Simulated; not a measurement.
## Sn2S3: S-33 NMR of the central transition

Cell: a structure deposited in the COD, taken as it stands.

```xyz
20
Lattice="8.8640 0.0000 0.0000 0.0000 3.7470 0.0000 0.0000 0.0000 14.0200" Properties=species:S:1:pos:R:3 pbc="T T T"
Sn    1.4679    0.9367   13.2938
Sn    7.3961    2.8102    0.7262
Sn    5.8999    0.9367    7.7362
Sn    2.9641    2.8102    6.2838
Sn    4.3008    2.8102   11.6422
Sn    4.5632    0.9367    2.3778
Sn    8.7328    2.8102    9.3878
Sn    0.1312    0.9367    4.6322
S     2.5360    0.9367   11.0365
S     6.3280    2.8102    2.9835
S     6.9680    0.9367    9.9935
S     1.8960    2.8102    4.0265
S     8.6770    2.8102   12.5395
S     0.1870    0.9367    1.4805
S     4.2450    2.8102    8.4905
S     4.6190    0.9367    5.5295
S     3.0084    2.8102    0.0393
S     5.8556    0.9367   13.9807
S     7.4404    2.8102    6.9707
S     1.4236    0.9367    7.0493
```

Atoms are numbered from 1 in the order listed; like atoms form one site, named after its first atom.

All values are calculated (DFT, PBE, plane waves and PAW, scalar-relativistic, 420 eV cutoff, Γ-centred 4×9×3 k-points, Fermi–Dirac smearing 0.02 eV), not measured.

S-33 has I = 3/2 and Q = -69.40 mb (Pyykkö 2018); at 14.1 T its Larmor frequency is ν₀ = 46.1 MHz. Only the quadrupole interaction is simulated: positions count from each site's isotropic chemical shift, and shift anisotropy, dipolar and J coupling are left out.

Question: Simulate the second-order pattern (static powder, Gaussian broadening 20 kHz) of site S17 (3 Sn at 2.54–2.74 Å).

Answer: The calculation gives C_Q = -9.22 MHz and η = 0.97, so ν_Q = 4.61 MHz and the centre of gravity lies at -1313 ppm (-60.6 kHz).

(offset (kHz), height): (-328.1, 0), (-306.2, 9), (-284.2, 23), (-262.3, 25), (-240.3, 26), (-218.4, 27), (-196.4, 29), (-174.5, 30), (-152.5, 33), (-130.6, 35), (-108.6, 38), (-86.7, 43), (-64.7, 48), (-42.8, 57), (-20.8, 76), (1.1, 100), (23.1, 75), (45.0, 39), (67.0, 27), (88.9, 24), (110.9, 22), (132.8, 20), (154.8, 8), (176.7, 0)

The largest force is 0.4 eV/Å, so the atoms aren't at the calculated equilibrium and relaxing them would move these values. Without spin–orbit coupling (the program notes it for Sn) the gradients can shift by some per cent, and by up to a factor of two, as the program warns.

Time and hardware: the run behind this (20 atoms in its input) took 43 s on 4 threads of Arm Neoverse V1, with a peak memory of 2 GiB. Command: `dft run input.yaml --threads 4 --pin off --max-ram 8192MiB --backend cpu --events-out ev --progress --plain --runs-dir out`. The host was shared, so the time is rough. The program was a development build.
